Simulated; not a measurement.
The system is CoS.

```
Co S
1.0
     3.62338    0.00000    0.00000
     0.00000    3.62338    0.00000
     0.00000    0.00000    5.01289
Co S
2 2
Cartesian
  1.8117 1.8117 0.0000
  0.0000 0.0000 0.0000
  0.0000 1.8117 1.1776
  1.8117 0.0000 3.8353
```

Measurements of this composition are mostly on another form, of space group No. 194.

Base run:

| Property | Result |
| --- | --- |
| Program | unnamed code |
| Functional | PBE |
| Potentials or basis | built-in PAW |
| Cutoff | 420 eV (not typed: the program's choice for these potentials) |
| k mesh | 6 × 6 × 5 |
| Occupations | fermi-dirac, width 0.05 eV |
| Spin | collinear spin, ferromagnetic start |
| Starting moments | [1.5, 1.5, 0.0, 0.0] μB |
| Fixed moment | 3 μB |

Its results: pressure 8.3 GPa; site moments Co +1.23; S +0.11 μB; largest force 0.947 eV/Å.

Problem. After a change of settings the same cell gave: pressure 34.6 GPa; site moments Co +2.59; S +0.56 μB; largest force 3.743 eV/Å. Which change was it?
A. fixed moment from 3 μB to 1 μB; moments at the start from [1.5, 1.5, 0.0, 0.0] to [0.5, 0.5, 0.0, 0.0]
B. fixed moment from 3 μB to 5 μB; moments at the start from [1.5, 1.5, 0.0, 0.0] to [2.5, 2.5, 0.0, 0.0]
C. fixed moment from 3 μB to 8 μB; moments at the start from [1.5, 1.5, 0.0, 0.0] to [4.0, 4.0, 0.0, 0.0]
D. fixed moment from 3 μB to 6 μB; moments at the start from [1.5, 1.5, 0.0, 0.0] to [3.0, 3.0, 0.0, 0.0]

Solution. C.

Caveats: the total moment is fixed, so each spin has its own Fermi level; the thresholds are loose for stress; the pressure on the cell as given is tens of GPa (some runs); forces of over 1 eV/Å show positions far from the minimum, so gaps and moduli don't describe the material at rest (some runs).

Cost: 7 timed runs behind this (PBE single point; inputs of 4 atoms) took 4.7 to 8.8 s of wall time each (median 6.2 s), on 2 threads of Intel Xeon Platinum 8259CL (Skylake/Cascade Lake). Launch command: `dft run input.yaml --threads 2 --pin off --max-ram 5632MiB --backend cpu --events-out ev --progress --plain --runs-dir out`. The hosts were shared, so the times are rough. The program was a development build.
